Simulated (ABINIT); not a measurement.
Runs of ABINIT 10.8.3 (patched build) on GaN. The structure is hexagonal, space group P6_3mc (No. 186). Conventional cell: a = 3.180 Å, b = 3.180 Å, c = 5.166 Å, α = 90.00°, β = 90.00°, γ = 120.00°. Around Ga (site symmetry 3m) lie 4 N at 1.94 to 1.95 Å. N (site symmetry 3m) is surrounded by 4 Ga at 1.94 to 1.95 Å. 

```csv
task,level,potentials or basis,k mesh,cutoff (eV),smearing,fine-grid cutoff,mesh quality,gap on the mesh (eV),largest force (eV/Å)
single point,PBEsol,JTH PAW PBE v2.0,4 × 4 × 2,680,fermi-dirac 0.05 eV,1278.94 eV,coarse,1.89,0.13
single point,PBEsol,JTH PAW PBE v2.0,6 × 6 × 3,680,fermi-dirac 0.05 eV,1278.94 eV,not flagged,(a),0.13
band structure,LDA-Teter,JTH PAW LDA v2.0,10 × 10 × 5,680,fermi-dirac 0.05 eV,1278.94 eV,not flagged,1.97,0.13
band structure,LDA,JTH PAW LDA v2.0,10 × 10 × 5,680,fermi-dirac 0.05 eV,1278.94 eV,not flagged,1.97,0.13
Berry-phase polarisation,PBE,PseudoDojo NC SR PBE v0.4.1 standard,8 × 8 × 4,980,fixed,-,not flagged,-,0.14
single point,PBE,JTH PAW PBE v2.0,4 × 4 × 2,680,fermi-dirac 0.05 eV,1278.94 eV,coarse,1.95,0.13
single point,LDA,JTH PAW LDA v2.0,6 × 6 × 3,680,fermi-dirac 0.05 eV,1278.94 eV,not flagged,1.97,(b)
single point,PBE,JTH PAW PBE v2.0,6 × 6 × 3,680,fermi-dirac 0.05 eV,1278.94 eV,not flagged,1.96,0.14
```

Alike in all rows: no spin polarisation; cell as given.

Question: Fill in the values left out.

Answer: (a) 1.90; (b) 0.12.

Caveats: some runs use coarse meshes; the PAW data sets were made with another functional, which shifts forces and pressure a little (some runs).

A k mesh can miss the band edges, and the runs leave out spin-orbit coupling on Ga.

Timing: 8 timed runs behind this (inputs of 4 atoms) took 16 s to 14 min of wall time each (median 30 s), on one thread of Arm Neoverse V1. For example: LDA single point, 21 s; PBE single point (2 runs), 16 to 27 s each; PBEsol single point (2 runs), 23 to 32 s each; LDA-Teter band structure, 1.9 min; LDA band structure, 2.5 min. Launch command: `abinit run.abi > log 2>&1`. This isn't a like-for-like benchmark. The hosts were shared with other jobs, which can slow a run.
